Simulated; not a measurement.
A run of the program:

The input input.yaml:

```yaml
crystal:
  lattice:
    - [3.3203021954, 0.0, 0.0]
    - [-1.6601510977, 2.8754660495, 0.0]
    - [0.0, 0.0, 3.31201095]
  atoms:
    - { symbol: Ta, position: [0.6666666667, 0.3333333333, 0.0] }
    - { symbol: P, position: [0.0, 0.0, 0.5] }
kpoints:
  mp_grid: { grid: [9, 9, 8] }
  band_path:
    path:
      - [0.0, 0.0, 0.0]
      - [0.5, 0.0, 0.0]
      - [0.3333333333, 0.3333333333, 0.0]
      - [0.0, 0.0, 0.0]
      - [0.0, 0.0, 0.5]
      - [0.5, 0.0, 0.5]
      - [0.3333333333, 0.3333333333, 0.5]
      - [0.0, 0.0, 0.5]
    npoints: 12
scf:
  occupations: { method: fermi_dirac, width: 0.05 }
hamiltonian:
  xc: pbesol
  pseudopotentials: { kind: all_electron, lapw: { basis_error: 0.001 } }
output:
  forces: true
  stress: true
  eigenvalues: true
```

Potentials or basis: all-electron LAPW, scalar-relativistic.

Launch:

```sh
$ dft run input.yaml --threads 1 --pin off --max-ram 3072MiB --backend cpu --events-out ev --progress --plain --runs-dir out
```

Hardware: 1 thread of Intel(R) Xeon(R) Processor @ 2.70GHz, with other jobs on the host.

**Question.** How long does it take, and how much memory?

**Answer.** Wall time 33 s on 1 thread of Intel(R) Xeon(R) Processor @ 2.70GHz, with other jobs on the host, peak memory 0.36 GiB. Counts: scf iterations 8, plane waves 315, k points 60, bands 30.
